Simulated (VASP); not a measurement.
Runs of VASP 6.6.1 on CaCo2As2. Symmetry: I4/mmm, No. 139, tetragonal system. The conventional cell has a = 4.009 Å, b = 4.009 Å, c = 10.094 Å, α = 90.00°, β = 90.00°, γ = 90.00°. As (site symmetry 4mm) is surrounded by 4 Co at 2.31 Å. Co (site symmetry -4m2) is surrounded by 4 As at 2.31 Å. Ca (site symmetry 4/mmm) is surrounded by 8 As at 3.15 Å and 8 Co at 3.22 Å. The cell is a database's computed one.

| spin | further INCAR settings | gap on the mesh (eV) | pressure (GPa) | moment (μB) | largest force (eV/Å) |
| --- | --- | --- | --- | --- | --- |
| collinear, ferromagnetic start | ALGO = Fast; EDIFF = 1e-07; NBANDS = 31 | none | -2.3 | 1.33 | 0.15 |
| collinear, random start | ALGO = Fast; EDIFF = 1e-07; NBANDS = 31 | none | -2.3 | 1.33 | 0.15 |
| off | ALGO = Fast; EDIFF = 1e-07; NBANDS = 27 | none | -2.9 | - | (a) |
| collinear, ferrimagnetic start | ALGO = Fast; EDIFF = 1e-07; NBANDS = 31 | none | -2.3 | 1.33 | 0.15 |

Alike in all rows: task single point; level PBEsol; potentials or basis VASP PAW PBE potentials, release 64 (As, Co, Ca_sv); cell as given; k mesh 7 × 7 × 7; cutoff (eV) 520; smearing fermi-dirac 0.05 eV.

Fill in the values left out.

(a) 0.09.

Caveats: the PAW data sets were made with another functional, which shifts forces and pressure a little.

A k mesh can miss the band edges, and the runs leave out spin-orbit coupling on As.

A gap of «none» marks a metal or a gap under the smearing width.

Timing: 4 timed runs behind this (PBEsol single point; inputs of 5 atoms) took 3.1 to 5.8 min of wall time each, on one MPI rank of Intel Xeon 6975P-C (Granite Rapids). Launch command: `mpirun -np 1 vasp_std > vasp.out`. The hosts were shared with other jobs, which can slow a run.
